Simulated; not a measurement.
# AlGaN2: the cost of one run

Method: DFT PBE, scalar-relativistic, plane waves, PAW.

1 further run of the same task is left out (set aside as unsound or not needed).

### 1 The starting structure

Symmetry: P3m1, No. 156, trigonal system. Conventional cell: a = 3.172 Å, b = 3.172 Å, c = 5.143 Å, α = 90.00°, β = 90.00°, γ = 120.00°. Al (site symmetry 3m) is surrounded by 4 N at 1.91 to 1.92 Å. Ga (site symmetry 3m) is surrounded by 4 N at 1.95 to 1.98 Å. N (site symmetry 3m) has 3 Al at 1.92 Å and 1 Ga at 1.98 Å as nearest neighbours. N (site symmetry 3m) has 1 Al at 1.91 Å and 3 Ga at 1.95 Å as nearest neighbours.

Coordinates:

```xyz
4
Lattice="3.1720 0.0000 0.0000 -1.5860 2.7470 0.0000 0.0000 0.0000 5.1427" Properties=species:S:1:pos:R:3 pbc="T T T"
Al    0.0000    0.0000    5.1390
Ga    1.5860    0.9157    2.5572
N     1.5860    0.9157    0.5742
N     0.0000    0.0000    3.2308
```

It goes back to an entry of the Materials Project, which need not be the stable form.

It is the result of an earlier relaxation at this level (volume 11.20 Å³/atom; gap on the mesh: 2.69 eV).

### 2 What is varied

The energy is mapped over a normal mode and a strain (zone-centre modes of the cell shown) (x along [1 0 0], y along [1 2 0], z along [0 0 1] of the conventional cell).

First coordinate, amplitude of mode 4 (182 cm⁻¹), largest displacement in the unstrained cell: 5 values from −0.290 Å. Second coordinate, equal normal strain along x, y and z: 5 values from −2.50 %.

Nothing else is relaxed (the pattern is fixed in fractional coordinates). Energies count from the relaxed high-symmetry cell. Points are written as (first, second).

The modes come from a phonon run on the reference cell, made beforehand.

Displacement patterns for an amplitude of 1 (Å):

```tsv
atom	x1	y1	z1
Al1	1.000	0.000	0.000
Ga2	-0.508	0.000	0.000
N3	0.934	0.000	0.000
N4	-0.332	0.000	0.000
```

### 3 The run at (−0.145 Å, −2.50 %)

Contents of input.yaml:

```yaml
crystal:
  lattice:
    - [3.0926960843, 0.0, 0.0]
    - [-1.5463480421, 2.6783533752, 0.0]
    - [0.0, 0.0, 5.0141732879]
  atoms:
    - { symbol: Al, position: [-0.0457125421, 0.0, 0.9992634812] }
    - { symbol: Ga, position: [0.68988927, 0.3333333333, 0.4972485669] }
    - { symbol: "N", position: [0.6239543953, 0.3333333333, 0.1116591392] }
    - { symbol: "N", position: [0.015172123, 0.0, 0.6282288226] }
basis:
  ecutwfc: 520.0
kpoints:
  mp_grid: { grid: [9, 9, 6] }
hamiltonian:
  xc: pbe
  pseudopotentials: { kind: paw, paw: { folder: soft_1 } }
scf:
  occupations: { method: gaussian, width: 0.05 }
output:
  forces: true
  stress: true
  eigenvalues: true
```

Launch:

```console
$ dft run input.yaml --threads 1 --pin off --max-ram 2048MiB --backend cpu --events-out ev --progress --plain --runs-dir out
```

What time and memory should one allow on 1 thread of Intel Xeon Platinum 8259CL at 2.50GHz (Skylake/Cascade Lake), shared host?

About 19 s, with a peak of 0.58 GiB.
